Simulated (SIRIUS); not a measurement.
**LaTe in SIRIUS: convergence with empty bands**

LaTe:

```
La Te
1.0
     0.00000    3.21800    3.21800
     3.21800    0.00000    3.21800
     3.21800    3.21800    0.00000
La Te
1 1
Cartesian
  -0.0700 0.0014 0.0425
  3.4169 3.2332 3.3168
```

The cell isn't the ideal one: atoms moved at random, drawn with an rms of 0.1 Å.

```yaml
Program: SIRIUS 7.10.0
Task: single point
Functional: PBE
Potentials_or_basis: PseudoDojo 0.4.1 PBE standard (scalar relativistic)
Cutoff: 1500 eV
Density_cutoff: 6000 eV
k_mesh: 3 × 3 × 3
Occupations: fermi-dirac, width 0.05 eV
Spin: no spin polarisation
```

These are the settings of the first run; the series varies empty bands, with any setting tied to it.

Hardware: 1 thread of Arm Neoverse V1, with other jobs on the host.

| empty bands | energy less the tightest run, at zero smearing (meV/atom) | largest force (eV/Å) | SCF cycles | CPU time (s) | peak memory (GiB) |
| --- | --- | --- | --- | --- | --- |
| 1 | 1.18 | 1.819 | 32 | 160 | 0.58 |
| 2 | 0.00 | 1.873 | 22 | 130 | 0.59 |
| 3 | 0.00 | 1.873 | 23 | 160 | 0.58 |
| 4 | 0.00 | 1.873 | 24 | 180 | 0.58 |
| 6 | 0.00 | 1.873 | 25 | 180 | 0.58 |
| 10 | 0.00 | 1.873 | 22 | 160 | 0.6 |
| 16 | 0.00 | 1.873 | 17 | 160 | 0.59 |

Against the tightest run, the energy stays within 1 meV/atom from 2 on; the largest force stays within 0.005 eV/Å from 2 on. The tightest run that finished is the yardstick and may itself not be fully converged.

Caveat, for the tightest run too: the k mesh is coarse (spacing up to 0.56 Å⁻¹), so the values aren't converged. Spin-orbit coupling is left out, which matters for the levels of La, Te.
